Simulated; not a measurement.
## Relaxed lattice of TiCo3 against the functional

Method: plane-wave DFT with PAW (420 eV, 500 eV for r²SCAN). Each run relaxes cell and atoms to zero pressure from this start:

```cif
data_structure
_symmetry_space_group_name_H-M 'P 1'
_symmetry_Int_Tables_number 1
_cell_length_a 3.6140
_cell_length_b 3.6140
_cell_length_c 3.6140
_cell_angle_alpha 90.000
_cell_angle_beta 90.000
_cell_angle_gamma 90.000
_cell_volume 47.20
loop_
_atom_site_label
_atom_site_type_symbol
_atom_site_fract_x
_atom_site_fract_y
_atom_site_fract_z
_atom_site_occupancy
Ti1 Ti 0.00000 0.00000 0.00000 1
Co1 Co 0.00000 0.50000 0.50000 1
Co2 Co 0.50000 0.00000 0.50000 1
Co3 Co 0.50000 0.50000 0.00000 1
```

```json
{
  "Γ-centred k-mesh": "12×12×12",
  "occupation rule": "Gaussian smearing, 0.1 eV",
  "list of starting moments (μB, in atom order)": "-0.42 1.21 1.21 1.21",
  "check for lower electronic states after the SCF": "on"
}
```

Lengths are those of the conventional cell, space group Pm-3m.

```csv
functional,a (Å),volume (Å³/atom),gap on mesh (eV)
LDA,3.490,10.63,metal
PBEsol,3.528,10.98,metal
PBE,3.605,11.71,metal
```

Q: What does r2SCAN give?

A: It gives:

```tsv
functional	a (Å)	volume (Å³/atom)	gap on mesh (eV)
r2SCAN	3.587	11.54	metal
```

Cost: 4 runs of about 19 core-minutes in all, on Intel Xeon Platinum 8488C (Sapphire Rapids) (shared hosts).